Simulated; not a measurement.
Crystal: KCoF3.

```xyz
5
Lattice="4.0710 0.0000 0.0000 0.0000 4.0710 0.0000 0.0000 0.0000 4.0710" Properties=species:S:1:pos:R:3 pbc="T T T"
Co    2.0355    2.0355    2.0355
K     0.0000    0.0000    0.0000
F     2.0355    2.0355    0.0000
F     2.0355    0.0000    2.0355
F     0.0000    2.0355    2.0355
```

```yaml
Program: an electronic-structure code
Task: single point
Functional: PBEsol
Potentials_or_basis: built-in PAW
Cutoff: "420 eV (not typed: the program's choice for these potentials)"
k_mesh: 7 × 7 × 7
Occupations: fermi-dirac, width 0.05 eV
Spin: collinear spin, ferromagnetic start
Starting_moments: "[2.0, 0.0, 0.0, 0.0, 0.0] μB"
```

On this cell: pressure -2.3 GPa; largest force zero by symmetry; net moment 3.00 μB per cell; site moments Co +2.56; K -0.00; F +0.09 μB; band gap on the k mesh none (metal or under the smearing width).

The same run follows on a disturbed copy (atoms moved at random, drawn with an rms of 0.05 Å):

```
Co K F
1.0
     4.07100    0.00000    0.00000
     0.00000    4.07100    0.00000
     0.00000    0.00000    4.07100
Co K F
1 1 3
Direct
  0.50830 0.49764 0.48621
  0.98146 0.00003 0.99556
  0.50250 0.50089 0.01185
  0.50476 0.99026 0.49894
  0.00117 0.51015 0.51508
```

Problem. What does the disturbed cell give?

Solution. The energy (extrapolated to zero smearing) moves by +12.4 meV/atom; pressure -1.6 GPa; largest force 0.870 eV/Å; net moment 3.00 μB per cell; site moments Co +2.50; K -0.00; F +0.09 μB; band gap on the k mesh none (metal or under the smearing width).

Forces on the atoms (eV/Å):
```
Co  -0.274 -0.116  0.817
K    0.138 -0.008 -0.002
F   -0.010 -0.080 -0.725
F   -0.023  0.351  0.012
F    0.170 -0.147 -0.103
```

Stress tensor (GPa, compression positive):
```
-2.02 -0.01  0.09
-0.01 -1.95  0.04
 0.09  0.04 -0.81
```

Caveats: a cell with one magnetic atom can't hold antiferromagnetic order, which such compounds often take; semilocal functionals often make such compounds metallic where correlation or magnetic order opens a gap, which also shifts bond lengths; the PAW data sets come from PBE, with cores solved anew for the run's functional, which leaves a small shift of forces and pressure.

Timing: of two timed runs behind this (PBEsol single point; inputs of 5 atoms), the shorter needed 4.2 s of wall time and the longer 49 s, on 2 threads of AMD EPYC 7R13 (Zen 3). Launch command: `dft run input.yaml --threads 2 --pin off --max-ram 5632MiB --backend cpu --events-out ev --progress --plain --runs-dir out`. The hosts were shared, and the program was a development build.
